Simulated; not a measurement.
# Ta3N5: the cell at several levels of theory, part 2 of 3

Plane waves. The steps go on from the part before.

### 3 r2SCAN: cell and atoms

It starts from the cell of step 2.

The input, input.yaml:

```yaml
crystal:
  lattice:
    - [1.9506736065, -5.152537502, 0.0]
    - [1.9506736065, 5.152537502, 0.0]
    - [0.0, 0.0, 10.340544135]
  atoms:
    - { symbol: Ta, position: [0.8022747076, 0.1977252924, 0.25] }
    - { symbol: Ta, position: [0.1977252924, 0.8022747076, 0.75] }
    - { symbol: Ta, position: [0.8666234382, 0.1333765618, 0.5595117771] }
    - { symbol: Ta, position: [0.1333765618, 0.8666234382, 0.0595117771] }
    - { symbol: Ta, position: [0.1333765618, 0.8666234382, 0.4404882229] }
    - { symbol: Ta, position: [0.8666234382, 0.1333765618, 0.9404882229] }
    - { symbol: "N", position: [0.2367475268, 0.7632524732, 0.25] }
    - { symbol: "N", position: [0.7632524732, 0.2367475268, 0.75] }
    - { symbol: "N", position: [0.9530649175, 0.0469350825, 0.1192404886] }
    - { symbol: "N", position: [0.0469350825, 0.9530649175, 0.6192404886] }
    - { symbol: "N", position: [0.0469350825, 0.9530649175, 0.8807595114] }
    - { symbol: "N", position: [0.9530649175, 0.0469350825, 0.3807595114] }
    - { symbol: "N", position: [0.6914246063, 0.3085753937, 0.0739309116] }
    - { symbol: "N", position: [0.3085753937, 0.6914246063, 0.5739309116] }
    - { symbol: "N", position: [0.3085753937, 0.6914246063, 0.9260690884] }
    - { symbol: "N", position: [0.6914246063, 0.3085753937, 0.4260690884] }
kpoints:
  mp_grid: { grid: [6, 6, 2] }
hamiltonian:
  xc: r2scan
scf:
  occupations: { method: fermi_dirac, width: 0.02 }
relax:
  f_tol: 0.005
  cell: {}
```

On the command line:

```console
> dft run input.yaml --threads 8 --pin off --max-ram 20275MiB --backend cpu --events-out ev --progress --plain --runs-dir out
```

The log of the run:

```text
Warning: RAYON_NUM_THREADS=8 ignored (pool sized by the plan → 8); use --threads N
Engine: dft, x86_64-unknown-linux-gnu
Pseudopotentials: kind: paw
Pseudopotential: Ta, paw, valence charge 13, recommended cutoff 500 eV (meta_gga), Ta.paw
Pseudopotential: N, paw, valence charge 5, recommended cutoff 500 eV (meta_gga), N.paw
Functional definition: r2SCAN
  parameter k0 = 0.174
  parameter k1 = 0.065
  parameter a1 = 4.9479
  exchange = r2scan_x(k0 = k0, k1 = k1, a1 = a1)
  correlation = r2scan_c
Crystal: 16 atoms, lattice volume = 207.864 Å³
Basis set: ecut = 500 eV, 5293 PW (Γ), exchange–correlation on 180×180×320 points (64 copies of the dense FFT grid, shifted against one another)
Bands: 80, of which v1, the nominal top of the filled ones, is band 64 counted from 1 (63 counted from 0)
Symmetry: 8 space group operations
Space group: Cmcm (ITA 63), of the structure as read, at distance tolerance 5.9e-5 Å
k-points: 26 of 72
Non-local potential: Ta, projectors of the file, l = 0: 3, l = 1: 2, l = 2: 2, l = 3: 1
Non-local potential: N, projectors of the file, l = 0: 2, l = 1: 2, l = 2: 1
PAW form: soft (Blöchl's): semilocal exchange-correlation on the pseudo side does not see the compensation charge
PAW frozen core: Ta, regenerated for the run's functional (the file was generated under x = pbe(κ = 0.804, μ = 0.2195149727645171), c = pbe(β = 0.06672455060314922))
PAW frozen core: N, regenerated for the run's functional (the file was generated under x = pbe(κ = 0.804, μ = 0.2195149727645171), c = pbe(β = 0.06672455060314922))
PAW one-centre angular grid: Ta, 590 points (default); XC on 160 Gauss nodes
PAW one-centre angular grid: N, 302 points (default); XC on 160 Gauss nodes
Initial density: superposition of atomic densities (neutral atoms: chi_scale 0, normalization atom), corrected by the library's trained network
Initial wavefunctions: pseudopotential atomic-orbital guess
Functional: x = r2scan, c = r2scan; τ floored in thin density (d = 2e-4 eV/Å³)
SCF iter   1: F=—  HF=-63534.145090 eV  |F-HF|=—  |Δ(HF+E_count)|=         —  Δρ=1.25e-2  dr2=3.53e-1  dr2_τ=1.39e0  ethr=1.77e-3  ⟨swp⟩=7.3  Hψ=7941  notcnv=0  defer=66
preconditioner: auto → Resta (q_TF=auto, 2.516 Å⁻¹)  ε∞=6.4  [insulator: Δε(μ)=1.745 eV  Ē_g=9.938 eV  σ=0.020 eV  W_gap=1.00  n_scr=68 (ndim 8)  ℏωp=23.0 eV  f_vac=0.064  D(μ)=0.00/eV (n_scr^D=0)  ε∞_Penn≈6.4]
SCF iter   2: F=—  HF=-63534.353263 eV  |F-HF|=—  |Δ(HF+E_count)|=   2.08e-1  Δρ=6.66e-3  dr2=4.61e-2  dr2_τ=1.33e-2  ethr=2.76e-4  ⟨swp⟩=2.4  Hψ=3603  notcnv=0  defer=260
SCF iter   3: F=—  HF=-63534.357482 eV  |F-HF|=—  |Δ(HF+E_count)|=   4.22e-3  Δρ=2.52e-3  dr2=8.21e-3  dr2_τ=9.95e-4  ethr=3.60e-5  ⟨swp⟩=3.0  Hψ=3113  notcnv=0  defer=104
automatic band count: iteration 3 solves 74 bands in place of 80: the levels show a gap, and the empty bands left out lie too high to hold charge; the band table lists the bands solved (type scf.n_extra_bands for more)
SCF iter   4: F=—  HF=-63534.358463 eV  |F-HF|=—  |Δ(HF+E_count)|=   9.81e-4  Δρ=5.09e-4  dr2=4.83e-4  dr2_τ=1.20e-4  ethr=6.42e-6  ⟨swp⟩=2.0  Hψ=2653  notcnv=0  defer=104
SCF iter   5: F=—  HF=-63534.358496 eV  |F-HF|=—  |Δ(HF+E_count)|=   3.31e-5  Δρ=1.80e-4  dr2=8.82e-5  dr2_τ=6.81e-6  ethr=3.78e-7  ⟨swp⟩=2.0  Hψ=2860  notcnv=0  defer=104
SCF iter   6: F=—  HF=-63534.358574 eV  |F-HF|=—  |Δ(HF+E_count)|=   7.80e-5  Δρ=5.75e-5  dr2=1.06e-5  dr2_τ=7.51e-7  ethr=6.89e-8  ⟨swp⟩=2.0  Hψ=2592  notcnv=0  defer=104
SCF iter   7: F=—  HF=-63534.358576 eV  |F-HF|=—  |Δ(HF+E_count)|=   2.61e-6  Δρ=1.62e-5  dr2=8.74e-7  dr2_τ=9.47e-8  ethr=8.31e-9  ⟨swp⟩=2.0  Hψ=2764  notcnv=0  defer=104
SCF iter   8: F=-63534.358577 eV  HF=-63534.358577 eV  |F-HF|=7.65e-9  |Δ(HF+E_count)|=   2.95e-7  Δρ=4.81e-6  dr2=7.92e-8  dr2_τ=9.50e-9  ethr=7.81e-11  ⟨swp⟩=3.4  Hψ=8040  notcnv=0
SCF 1 converged in 8 iterations: F = -63534.358577 eV  dr2 = 7.92e-8
relax step   1: F+E_penalty+E_count = -63534.35857668 eV  Δ(F+E_penalty+E_count) = +0.000e0 eV  max|allowed force component| = 1.986e-1 eV/Å  Δτ_max = 0.0000 Å  P = -4.383 GPa  Ω = 207.864 Å³  (8 SCF iters, dr2 threshold 1.00e-7 eV, accepted)
Crystal: 16 atoms, lattice volume = 203.599 Å³
Basis set: ecut = 500 eV, 5117 PW (Γ), exchange–correlation on 180×180×320 points (64 copies of the dense FFT grid, shifted against one another)
Initial density: handed on by an earlier stage of this run
Initial wavefunctions: those handed on with the density
iter 1 solved again at ethr=2.59e-5 eV; its pass at ethr=3.10e-3 eV (dr2=3.32e-2 eV) is discarded
SCF iter   1: F=—  HF=-63534.357971 eV  |F-HF|=—  |Δ(HF+E_count)|=         —  Δρ=4.08e-3  dr2=3.67e-2  dr2_τ=7.68e-2  ethr=2.59e-5  ⟨swp⟩=3.0  Hψ=9434  notcnv=0  defer=2
automatic band count: iteration 1 solves 74 bands in place of 80: the levels show a gap, and the empty bands left out lie too high to hold charge; the band table lists the bands solved (type scf.n_extra_bands for more)
preconditioner: auto → Resta (q_TF=auto, 2.525 Å⁻¹)  ε∞=7.1  [insulator: Δε(μ)=1.638 eV  Ē_g=9.406 eV  σ=0.020 eV  W_gap=1.00  n_scr=56 (ndim 8)  ℏωp=23.3 eV  f_vac=0.058  D(μ)=0.00/eV (n_scr^D=0)  ε∞_Penn≈7.1]
SCF iter   2: F=—  HF=-63534.406673 eV  |F-HF|=—  |Δ(HF+E_count)|=   4.87e-2  Δρ=1.68e-3  dr2=7.97e-3  dr2_τ=6.25e-4  ethr=2.59e-5  ⟨swp⟩=2.0  Hψ=3224  notcnv=0
SCF iter   3: F=—  HF=-63534.405480 eV  |F-HF|=—  |Δ(HF+E_count)|=   1.19e-3  Δρ=5.51e-4  dr2=1.14e-3  dr2_τ=5.40e-5  ethr=6.23e-6  ⟨swp⟩=2.0  Hψ=2727  notcnv=0
SCF iter   4: F=—  HF=-63534.405399 eV  |F-HF|=—  |Δ(HF+E_count)|=   8.06e-5  Δρ=3.26e-4  dr2=3.11e-4  dr2_τ=4.24e-5  ethr=8.90e-7  ⟨swp⟩=2.0  Hψ=2914  notcnv=0
SCF iter   5: F=—  HF=-63534.405354 eV  |F-HF|=—  |Δ(HF+E_count)|=   4.54e-5  Δρ=1.09e-4  dr2=3.12e-5  dr2_τ=2.26e-6  ethr=2.43e-7  ⟨swp⟩=2.0  Hψ=2960  notcnv=0
SCF iter   6: F=—  HF=-63534.405362 eV  |F-HF|=—  |Δ(HF+E_count)|=   7.53e-6  Δρ=5.89e-5  dr2=9.24e-6  dr2_τ=9.41e-7  ethr=2.44e-8  ⟨swp⟩=2.0  Hψ=2861  notcnv=0
SCF iter   7: F=-63534.405361 eV  HF=-63534.405361 eV  |F-HF|=2.02e-7  |Δ(HF+E_count)|=   6.11e-7  Δρ=1.40e-5  dr2=3.85e-7  dr2_τ=2.74e-8  ethr=1.25e-9  ⟨swp⟩=3.1  Hψ=7644  notcnv=0
SCF 2 converged in 7 iterations: F = -63534.405361 eV  dr2 = 3.85e-7
relax step   2: F+E_penalty+E_count = -63534.40536111 eV  Δ(F+E_penalty+E_count) = -4.678e-2 eV  max|allowed force component| = 6.019e-2 eV/Å  Δτ_max = 0.0079 Å  P = +1.314 GPa  Ω = 203.599 Å³  energy of the carried Pulay correction = +1.619e-3 eV  (7 SCF iters, dr2 threshold 1.60e-6 eV, accepted)
Crystal: 16 atoms, lattice volume = 204.589 Å³
Basis set: ecut = 500 eV, 5121 PW (Γ), exchange–correlation on 180×180×320 points (64 copies of the dense FFT grid, shifted against one another)
iter 1 solved again at ethr=1.44e-6 eV; its pass at ethr=3.10e-3 eV (dr2=1.85e-3 eV) is discarded
SCF iter   1: F=—  HF=-63534.406469 eV  |F-HF|=—  |Δ(HF+E_count)|=         —  Δρ=9.33e-4  dr2=1.77e-3  dr2_τ=5.97e-3  ethr=1.44e-6  ⟨swp⟩=2.8  Hψ=8500  notcnv=0
automatic band count: iteration 1 solves 74 bands in place of 80: the levels show a gap, and the empty bands left out lie too high to hold charge; the band table lists the bands solved (type scf.n_extra_bands for more)
preconditioner: auto → Resta (q_TF=auto, 2.523 Å⁻¹)  ε∞=7.2  [insulator: Δε(μ)=1.628 eV  Ē_g=9.350 eV  σ=0.020 eV  W_gap=1.00  n_scr=56 (ndim 8)  ℏωp=23.2 eV  f_vac=0.062  D(μ)=0.00/eV (n_scr^D=0)  ε∞_Penn≈7.2]
SCF iter   2: F=—  HF=-63534.409668 eV  |F-HF|=—  |Δ(HF+E_count)|=   3.20e-3  Δρ=4.28e-4  dr2=4.21e-4  dr2_τ=2.86e-5  ethr=1.39e-6  ⟨swp⟩=2.0  Hψ=3092  notcnv=0
SCF iter   3: F=—  HF=-63534.409669 eV  |F-HF|=—  |Δ(HF+E_count)|=   3.70e-7  Δρ=1.33e-4  dr2=5.14e-5  dr2_τ=3.15e-6  ethr=3.29e-7  ⟨swp⟩=2.0  Hψ=2933  notcnv=0
SCF iter   4: F=—  HF=-63534.409669 eV  |F-HF|=—  |Δ(HF+E_count)|=   4.93e-8  Δρ=1.07e-4  dr2=2.94e-5  dr2_τ=4.59e-6  ethr=4.02e-8  ⟨swp⟩=2.0  Hψ=2964  notcnv=0
SCF iter   5: F=—  HF=-63534.409663 eV  |F-HF|=—  |Δ(HF+E_count)|=   5.43e-6  Δρ=2.42e-5  dr2=1.68e-6  dr2_τ=8.00e-8  ethr=2.30e-8  ⟨swp⟩=2.0  Hψ=2958  notcnv=0
SCF iter   6: F=-63534.409663 eV  HF=-63534.409664 eV  |F-HF|=5.97e-7  |Δ(HF+E_count)|=   5.16e-7  Δρ=1.87e-5  dr2=9.10e-7  dr2_τ=1.22e-7  ethr=1.25e-9  ⟨swp⟩=5.0  Hψ=6780  notcnv=0
SCF 3 converged in 6 iterations: F = -63534.409663 eV  dr2 = 9.10e-7
relax step   3: F+E_penalty+E_count = -63534.40966307 eV  Δ(F+E_penalty+E_count) = -4.302e-3 eV  max|allowed force component| = 1.842e-2 eV/Å  Δτ_max = 0.0030 Å  P = -0.027 GPa  Ω = 204.589 Å³  energy of the carried Pulay correction = +1.240e-3 eV  (6 SCF iters, dr2 threshold 1.60e-6 eV, accepted)
[... 12 lines left out ...]
relax step   4: F+E_penalty+E_count = -63534.40963332 eV  Δ(F+E_penalty+E_count) = +2.975e-5 eV  max|allowed force component| = 2.453e-2 eV/Å  Δτ_max = 0.0028 Å  P = +0.010 GPa  Ω = 204.550 Å³  energy of the carried Pulay correction = +1.255e-3 eV  (6 SCF iters, dr2 threshold 1.14e-7 eV, rejected (line search))
[... 14 lines left out ...]
relax step   5: F+E_penalty+E_count = -63534.40991422 eV  Δ(F+E_penalty+E_count) = -2.511e-4 eV  max|allowed force component| = 6.856e-3 eV/Å  Δτ_max = 0.0010 Å  P = -0.004 GPa  Ω = 204.566 Å³  energy of the carried Pulay correction = +1.249e-3 eV  (9 SCF iters, accepted)
[... 10 lines left out ...]
relax step   6: F+E_penalty+E_count = -63534.40992981 eV  Δ(F+E_penalty+E_count) = -1.559e-5 eV  max|allowed force component| = 1.601e-3 eV/Å  Δτ_max = 0.0008 Å  P = -0.001 GPa  Ω = 204.563 Å³  energy of the carried Pulay correction = +1.250e-3 eV  (6 SCF iters, dr2 threshold 2.94e-9 eV, accepted)
Basis set: ecut = 500 eV, 5125 PW (Γ), exchange–correlation on 160×160×320 points (64 copies of the dense FFT grid, shifted against one another)
Initial wavefunctions: pseudopotential atomic-orbital guess (no wavefunctions were taken with the density)
iter 1 solved again at ethr=8.06e-8 eV; its pass at ethr=3.10e-3 eV (dr2=1.03e-4 eV) is discarded
SCF iter   1: F=—  HF=-63534.408641 eV  |F-HF|=—  |Δ(HF+E_count)|=         —  Δρ=3.71e-5  dr2=2.80e-7  dr2_τ=1.85e-6  ethr=8.06e-8  ⟨swp⟩=4.4  Hψ=15154  notcnv=0
preconditioner: auto → Resta (q_TF=auto, 2.523 Å⁻¹)  ε∞=6.5  [insulator: Δε(μ)=1.632 eV  Ē_g=9.927 eV  σ=0.020 eV  W_gap=1.00  n_scr=56 (ndim 8)  ℏωp=23.2 eV  f_vac=0.061  D(μ)=0.00/eV (n_scr^D=0)  ε∞_Penn≈6.5]
SCF iter   2: F=—  HF=-63534.408690 eV  |F-HF|=—  |Δ(HF+E_count)|=   4.96e-5  Δρ=1.94e-5  dr2=8.16e-8  dr2_τ=1.00e-7  ethr=2.19e-10  ⟨swp⟩=2.3  Hψ=3836  notcnv=0
SCF iter   3: F=—  HF=-63534.408690 eV  |F-HF|=—  |Δ(HF+E_count)|=   1.74e-7  Δρ=3.12e-6  dr2=1.77e-8  dr2_τ=5.36e-9  ethr=6.37e-11  ⟨swp⟩=2.0  Hψ=3120  notcnv=0
SCF iter   4: F=—  HF=-63534.408690 eV  |F-HF|=—  |Δ(HF+E_count)|=   2.36e-9  Δρ=5.75e-7  dr2=4.85e-10  dr2_τ=1.20e-10  ethr=1.38e-11  ⟨swp⟩=2.0  Hψ=3115  notcnv=0
SCF iter   5: F=-63534.408690 eV  HF=-63534.408690 eV  |F-HF|=1.46e-11  |Δ(HF+E_count)|=  1.46e-10  Δρ=1.31e-7  dr2=2.32e-11  dr2_τ=7.50e-12  ethr=1.00e-12  ⟨swp⟩=5.0  Hψ=7252  notcnv=0
SCF 7 converged in 5 iterations: F = -63534.408690 eV  dr2 = 2.32e-11
relax step   7: F+E_penalty+E_count = -63534.40869047 eV  Δ(F+E_penalty+E_count) = +1.239e-3 eV  max|allowed force component| = 1.611e-3 eV/Å  Δτ_max = 0.0000 Å  P = +0.001 GPa  Ω = 204.563 Å³  stress off target by 1.85e-3 GPa  SCF on the basis re-selected at this cell (its energy is not comparable with the rows above)  (5 SCF iters)
basis re-selected at this cell: Δ(F+E_penalty+E_count) = +1.239e-3 eV, ΔP = +0.001 GPa vs the last step (what re-selecting the basis moved, of the pressure what is left beyond the Pulay correction that the steps carried, after the strain that the cell walked since its last selection, with what the two solves' SCF thresholds leave and, on support functions, any second-order correction that the steps lacked; it is no measure of the basis error at this ecutwfc). The dense FFT grid was sized anew with the basis: this SCF ran on 40×40×80 points, the steps before it on 45×45×80, so part of this shift can come from that change (see relax.cell in the input reference). This SCF's stress stands 1.85e-3 GPa from its target on what of the cell is left free (relax.cell.stress_tol is 5.00e-2 GPa) and its largest allowed force component is 1.61e-3 eV/Å (relax.f_tol is 5.00e-3 eV/Å): within both
SCF converged after 5 iterations
Free energy (F): -63534.408690 eV
Harris-Foulkes:  -63534.408690 eV  (|F-HF|=1.46e-11)
Internal energy: -63534.408690 eV  (E = F + TS)
E sigma→0 (E₀):  -63534.408690 eV
Fermi energy:    12.471922 eV
--- Per-component energies (eV) ---
  E_band       = -1115.753140
  E_kinetic    = 3505.222245
  E_local      = -7474.413205  (includes V_loc(G=0)·N_el)
  E_nonlocal   = 538.281459
  E_hartree    = 2647.459490
  E_xc         = -1824.040912
  E_vxc        = -2176.293155  (∫ρ·V_xc dr)
  E_paw        = -51825.850153  (= ΣΔE_a)
  E_vpaw       = -918.035428  (= ΣTr[D̂ρ^β])
  E_aug_tail   = 0.000640  (compensation charges beyond the density's cutoff)
  E_vtau       = 114.565251  (kinetic-family band-sum trace: ∫τ·v_τ [+ j·A + Jᵃ·Aᵃ] dr)
  E_ewald      = -9096.234929
  E_core_change = -4.833327  (= ΣΔE_core)
  E_smearing   = -0.000000  (= −TS)
  E_closure    = -0.000000  (closes the sum)
  Σ components = -63534.408690   (vs F -63534.408690, Δ=0.00e0)
--- Forces (eV/Å), atoms counted from 1 ---
  atom   1  Ta    -0.00000000    -0.00083836     0.00000000
  atom   2  Ta     0.00000000     0.00083836     0.00000000
  atom   3  Ta     0.00000000     0.00107671    -0.00047321
  atom   4  Ta    -0.00000000    -0.00107671    -0.00047321
  atom   5  Ta    -0.00000000    -0.00107671     0.00047321
  atom   6  Ta     0.00000000     0.00107671     0.00047321
  atom   7  N     -0.00000000    -0.00028106     0.00000000
  atom   8  N      0.00000000     0.00028106     0.00000000
  atom   9  N     -0.00000000     0.00088316     0.00161080
  atom  10  N      0.00000000    -0.00088316     0.00161080
  atom  11  N      0.00000000    -0.00088316    -0.00161080
  atom  12  N     -0.00000000     0.00088316    -0.00161080
  atom  13  N     -0.00000000     0.00076856     0.00009915
  atom  14  N      0.00000000    -0.00076856     0.00009915
  atom  15  N      0.00000000    -0.00076856    -0.00009915
  atom  16  N     -0.00000000     0.00076856    -0.00009915
  max |Σ_I F_I| component: 1.73e-17 eV/Å
--- Stress (GPa, compression-positive) ---
        0.001847      -0.000000      -0.000000
       -0.000000       0.000755       0.000000
       -0.000000       0.000000      -0.000757
  P = ⅓ Tr σ = 0.0006 GPa (0.006 kbar)
--- Relaxed structure (6 steps of the walk, 5 accepted, 1 SCFs on fresh bases) ---
  F+E_penalty+E_count = -63534.40869047 eV   max|allowed force component| = 1.611e-3 eV/Å   (the final SCF, on the basis selected at the relaxed cell)
  cell:  # Å, volume = 204.5632 Å³
    - [1.9361813754476054, -5.130163049733601, 0.0]
    - [1.9361813754476054, 5.130163049733601, 0.0]
    - [0.0, 0.0, 10.297228041426585]
  atoms:
    - { symbol: Ta, position: [0.8032532822941157, 0.19674671770588414, 0.24999999999999997] }
    - { symbol: Ta, position: [0.19674671770588414, 0.8032532822941157, 0.7499999999999999] }
    - { symbol: Ta, position: [0.8666648793622226, 0.1333351206377773, 0.5599947406339811] }
    - { symbol: Ta, position: [0.1333351206377773, 0.8666648793622226, 0.05999474063398122] }
    - { symbol: Ta, position: [0.1333351206377773, 0.8666648793622226, 0.44000525936601875] }
    - { symbol: Ta, position: [0.8666648793622226, 0.1333351206377773, 0.9400052593660186] }
    - { symbol: N, position: [0.23695861843469562, 0.7630413815653043, 0.24999999999999997] }
    - { symbol: N, position: [0.7630413815653043, 0.23695861843469562, 0.7499999999999999] }
    - { symbol: N, position: [0.9530138638843664, 0.046986136115633514, 0.11873508516802549] }
    - { symbol: N, position: [0.046986136115633514, 0.9530138638843664, 0.6187350851680254] }
    - { symbol: N, position: [0.046986136115633514, 0.9530138638843664, 0.8812649148319746] }
    - { symbol: N, position: [0.9530138638843664, 0.046986136115633514, 0.3812649148319744] }
    - { symbol: N, position: [0.6920968298981728, 0.3079031701018271, 0.07407702409827922] }
    - { symbol: N, position: [0.3079031701018271, 0.6920968298981728, 0.5740770240982792] }
    - { symbol: N, position: [0.3079031701018271, 0.6920968298981728, 0.9259229759017208] }
    - { symbol: N, position: [0.6920968298981728, 0.3079031701018271, 0.4259229759017206] }
```

It took 36 s on 8 threads of AMD EPYC 7R43 (Zen 3), shared host; peak memory 2 GiB.

The path of the relaxation:

| step | energy change (meV/atom) | largest force (eV/Å) | pressure (GPa) | volume (Å³/atom) |
| --- | --- | --- | --- | --- |
| 1 | 0.0 | 0.1986 | -4.38 | 12.992 |
| 2 | -2.9 | 0.0602 | 1.31 | 12.725 |
| 3 | -3.2 | 0.0184 | -0.03 | 12.787 |
| 4* | -3.2 | 0.0245 | 0.01 | 12.784 |
| 5 | -3.2 | 0.0069 | 0.00 | 12.785 |
| 6 | -3.2 | 0.0016 | 0.00 | 12.785 |
| 7 | -3.1 | 0.0016 | 0.00 | 12.785 |

A star marks a trial step that the optimiser took back.

Step 7 solves the same cell on a plane-wave basis chosen anew, so the energy can jump there without a move.

The table lists every geometry solved, with passes on a fresh basis, whose energies don't compare exactly with the rows above.

|  | before | after | change |
| --- | --- | --- | --- |
| a (Å) | 3.901 | 3.872 | -0.74 % |
| b (Å) | 10.305 | 10.260 | -0.43 % |
| c (Å) | 10.341 | 10.297 | -0.42 % |
| volume (Å³/atom) | 12.991 | 12.785 | -1.59 % |
| shortest distance (Å) | 1.958 | 1.947 | -0.59 % |
| space group | Cmcm | Cmcm | same |

[end of part 2 of 3]
